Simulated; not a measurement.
**YF3 with indium replacing Y: gradients before and after relaxing the atoms**

Start: a supercell of YF3 (space group P-3c1) built from a Materials Project structure (computed, not necessarily an observed phase), with all atoms left at the host's positions.

```cif
data_structure
_symmetry_space_group_name_H-M 'P 1'
_symmetry_Int_Tables_number 1
_cell_length_a 6.7593
_cell_length_b 13.5187
_cell_length_c 6.9443
_cell_angle_alpha 90.000
_cell_angle_beta 90.000
_cell_angle_gamma 120.000
_cell_volume 549.54
loop_
_atom_site_label
_atom_site_type_symbol
_atom_site_fract_x
_atom_site_fract_y
_atom_site_fract_z
_atom_site_occupancy
In1 In 0.65451 0.00000 0.75000 1
Y2 Y 0.65451 0.50000 0.75000 1
Y3 Y 0.34549 0.17274 0.75000 1
Y4 Y 0.34549 0.67274 0.75000 1
Y5 Y 0.00000 0.32726 0.75000 1
Y6 Y 0.00000 0.82726 0.75000 1
Y7 Y 0.65451 0.32726 0.25000 1
Y8 Y 0.65451 0.82726 0.25000 1
Y9 Y 0.00000 0.17274 0.25000 1
Y10 Y 0.00000 0.67274 0.25000 1
Y11 Y 0.34549 0.00000 0.25000 1
Y12 Y 0.34549 0.50000 0.25000 1
F13 F 0.30688 0.46658 0.92112 1
F14 F 0.30688 0.96658 0.92112 1
F15 F 0.62628 0.34656 0.92112 1
F16 F 0.62628 0.84656 0.92112 1
F17 F 0.06684 0.18686 0.92112 1
F18 F 0.06684 0.68686 0.92112 1
F19 F 0.30688 0.18686 0.42112 1
F20 F 0.30688 0.68686 0.42112 1
F21 F 0.06684 0.34656 0.42112 1
F22 F 0.06684 0.84656 0.42112 1
F23 F 0.62628 0.46658 0.42112 1
F24 F 0.62628 0.96658 0.42112 1
F25 F 0.69312 0.03342 0.07888 1
F26 F 0.69312 0.53342 0.07888 1
F27 F 0.37372 0.15344 0.07888 1
F28 F 0.37372 0.65344 0.07888 1
F29 F 0.93316 0.31314 0.07888 1
F30 F 0.93316 0.81314 0.07888 1
F31 F 0.69312 0.31314 0.57888 1
F32 F 0.69312 0.81314 0.57888 1
F33 F 0.93316 0.15344 0.57888 1
F34 F 0.93316 0.65344 0.57888 1
F35 F 0.37372 0.03342 0.57888 1
F36 F 0.37372 0.53342 0.57888 1
F37 F 0.66667 0.16667 0.81799 1
F38 F 0.66667 0.66667 0.81799 1
F39 F 0.66667 0.16667 0.31799 1
F40 F 0.66667 0.66667 0.31799 1
F41 F 0.33333 0.33333 0.18201 1
F42 F 0.33333 0.83333 0.18201 1
F43 F 0.33333 0.33333 0.68201 1
F44 F 0.33333 0.83333 0.68201 1
F45 F 0.00000 0.00000 0.75000 1
F46 F 0.00000 0.50000 0.75000 1
F47 F 0.00000 0.00000 0.25000 1
F48 F 0.00000 0.50000 0.25000 1
```

Atom numbers follow the list; atoms alike are taken as one site, whose name carries the number of the first.

The numbers come from a DFT calculation (PBE, plane waves and PAW, scalar-relativistic, 420 eV cutoff, Γ-centred 3×3×3 k-points, Fermi–Dirac smearing 0.01 eV).

The largest force at the start is 0.49 eV/Å. Relaxing the ions at fixed cell moves them by 0.102 Å at most (atom 14, F) and 0.040 Å rms.

| site | atom | moved (Å) | first shell before | first shell after | V_zz before (10²¹ V/m²) | η before |
| --- | --- | --- | --- | --- | --- | --- |
| In | 1 | 0.026 | 9 F at 2.26–2.46 Å | 9 F at 2.19–2.58 Å; also 2 F at 2.96 Å | -2.70 | 0.99 |
| Y2 | 2 | 0.010 | 9 F at 2.26–2.46 Å | 9 F at 2.26–2.48 Å | -3.21 | 0.92 |
| Y3 | 3 | 0.023 | 9 F at 2.26–2.46 Å | 9 F at 2.28–2.47 Å | -3.37 | 0.91 |
| Y4 | 4 | 0.024 | 9 F at 2.26–2.46 Å | 9 F at 2.27–2.46 Å | -3.21 | 0.87 |
| Y7 | 7 | 0.012 | 9 F at 2.26–2.46 Å | 9 F at 2.26–2.47 Å | -3.24 | 0.90 |
| Y8 | 8 | 0.007 | 9 F at 2.26–2.46 Å | 9 F at 2.25–2.46 Å | -3.12 | 0.95 |
| Y11 | 11 | 0.013 | 9 F at 2.26–2.46 Å | 9 F at 2.26–2.51 Å | -3.25 | 0.95 |
| Y12 | 12 | 0.004 | 9 F at 2.26–2.46 Å | 9 F at 2.25–2.49 Å | -3.21 | 0.92 |
| F14 | 14 | 0.102 | 2 Y at 2.31–2.32 Å, 1 In at 2.46 Å; also 1 Y at 2.92 Å | 3 Y at 2.29–2.85 Å, 1 In at 2.58 Å | -4.43 | 0.19 |
| F16 | 16 | 0.038 | 1 In at 2.31 Å, 2 Y at 2.32–2.46 Å; also 1 Y at 2.92 Å | 1 In at 2.28 Å, 2 Y at 2.35–2.44 Å; also 1 Y at 2.90 Å | 5.76 | 0.92 |
| F17 | 17 | 0.057 | 3 Y at 2.31–2.46 Å; also 1 In at 2.92 Å | 3 Y at 2.30–2.46 Å; also 1 In at 2.96 Å | -3.79 | 0.43 |
| F37 | 37 | 0.088 | 1 In at 2.26 Å, 2 Y at 2.26 Å | 1 In at 2.19 Å, 2 Y at 2.28–2.30 Å | -7.15 | 0.72 |
| F45 | 45 | 0.094 | 2 Y at 2.34 Å, 1 In at 2.34 Å | 1 In at 2.22 Å, 2 Y at 2.36 Å | -6.22 | 0.87 |

Problem. How do the gradients change?

Solution. 

```tsv
site	atom	V_zz after	η after	change of V_zz
In	1	3.13	0.91	–
Y2	2	3.22	0.81	–
Y3	3	-4.71	0.75	-1.34
Y4	4	-3.50	0.67	-0.29
Y7	7	-3.66	0.69	-0.42
Y8	8	2.89	0.96	–
Y11	11	4.25	0.60	–
Y12	12	3.27	0.76	–
F14	14	-3.32	0.59	+1.11
F16	16	-5.21	0.98	–
F17	17	-4.38	0.39	-0.59
F37	37	-7.56	0.85	-0.41
F45	45	6.67	0.94	–
```

The largest change of V_zz along a kept axis is on Y3, from -3.37 to -4.71. In per cent, |V_zz| changes by +9 to +40 on Y, -25 to +15 on F (all sites that start above 0.5, bar those whose gradient vanishes or changes sign or whose main axis turns by over 40°). Where |V_zz| stays above 0.1 and the axes keep their order, η moves most on Y7, from 0.90 to 0.69. On F14 V_xx and V_yy change places (or their axes turn by over 50°), so the two values of η hide a larger change. On F45, F16, Y11, Y2, Y12, Y8, In the largest principal value lies along another axis in the second run, so the two V_zz can't be compared directly. The table leaves out 15 of the 28 sites, with |V_zz| up to 6.74; their tensors move by 0.60 at most along any direction. The statements above cover all sites. The host's own positions weren't relaxed first, so part of the change far from the defect can be the host's relaxation.

The defect repeats with the cell of 48 atoms, so it feels its images: sites between two images don't show the values beside a lone defect, and zeros or small values of η there can come from the images' arrangement. F and Y carry a gradient in the pure host already, so the values there aren't the defect's effect alone. Without spin–orbit coupling (the program notes it for In and Y) the gradients can shift by some per cent, and by up to a factor of two, as the program warns.
Before: The neighbours have not yet relaxed around the defect (largest force 0.49 eV/Å), so a real crystal will differ.
After: The relaxation keeps the site symmetry 2 of the start, so the impurity can move only along its axis; a start off the site could end lower.

Of two timed runs behind this (inputs of 48 atoms), the shorter needed 40 s of wall time and the longer 3 min, on 4 threads of Intel Xeon 6975P-C (Granite Rapids). Launch command: `dft run input.yaml --threads 4 --pin off --max-ram 8192MiB --backend cpu --events-out ev --progress --plain --runs-dir out`. The machines were shared, and the program was a development build.
